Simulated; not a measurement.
Al2O3: an elastic constant from a strain scan

The calculation used an electronic-structure code, DFT PBE, scalar-relativistic, plane waves, PAW. Settings: plane waves to 420 eV, k-mesh 12×12×12 (Γ-centred), Gaussian smearing 0.05 eV. No spin polarisation. Energies are free energies at this smearing, counted from the undisturbed cell; pressure is positive in compression.

The undisturbed cell (relaxed at this level; this form isn't the usual structure):

```
Al O
1.0
     1.51740    0.87607    5.83508
    -1.51740    0.87607    5.83508
     0.00000   -1.75214    5.83508
Al O
2 3
Direct
  0.80705 0.80705 0.80705
  0.30681 0.30681 0.30681
  0.97180 0.97180 0.97180
  0.41787 0.41787 0.41787
  0.19346 0.19346 0.19346
```

The cell is strained by ε times the Voigt pattern (0, 0, 0, 0, 0, 1) (xx, yy, zz, yz, xz, xy; engineering shear) with fractional coordinates fixed. The cell holds 5 atoms in V0 = 46.54 Å³. The stress column is τ = (1/V0) dE/dε, got from the stress tensor σ (compression positive) at each point as −det(1 + εP) σ : P(1 + εP)⁻¹, with P the pattern as a tensor.

| ε | ΔE (meV/atom) | τ (GPa) |
| --- | --- | --- |
| -0.0400 | ? | ? |
| -0.0200 | 1.880 | -3.236 |
| 0.0000 | 0.000 | 0.000 |
| 0.0100 | 0.465 | 1.617 |
| 0.0300 | 4.233 | 4.858 |

Task: Which combination of elastic constants does this scan measure, and how large is it?

Result: For small ε, τ = τ0 + Kε with K = pᵀCp, which for this pattern is C66 in the Cartesian frame shown. The parabola through τ at ε = -0.0200, 0 and 0.0100 has slope K = 162 GPa at zero. The energies per cell, E = NΔE, of the same two points give K = 2[E(ε₊)/ε₊ − E(ε₋)/ε₋]/[(ε₊ − ε₋)V0] = 161 GPa, in agreement. These are clamped-ion values.

Task: Predict the withheld row at ε = -0.0400 from the harmonic law, and compare.

Result: ΔE = V0(τ0 ε + Kε²/2)/N = 7.516 meV/atom and τ = -6.47 GPa. The calculation gives 7.525 meV/atom and -6.49 GPa, a miss of 0.01 meV/atom at most, so the harmonic law still holds here.

Forces appear on the atoms along this scan, and letting them relax would lower the energy and soften the response.

Cost: 5 runs of about 8.3 core-minutes in all, on Arm Neoverse N1 (shared hosts).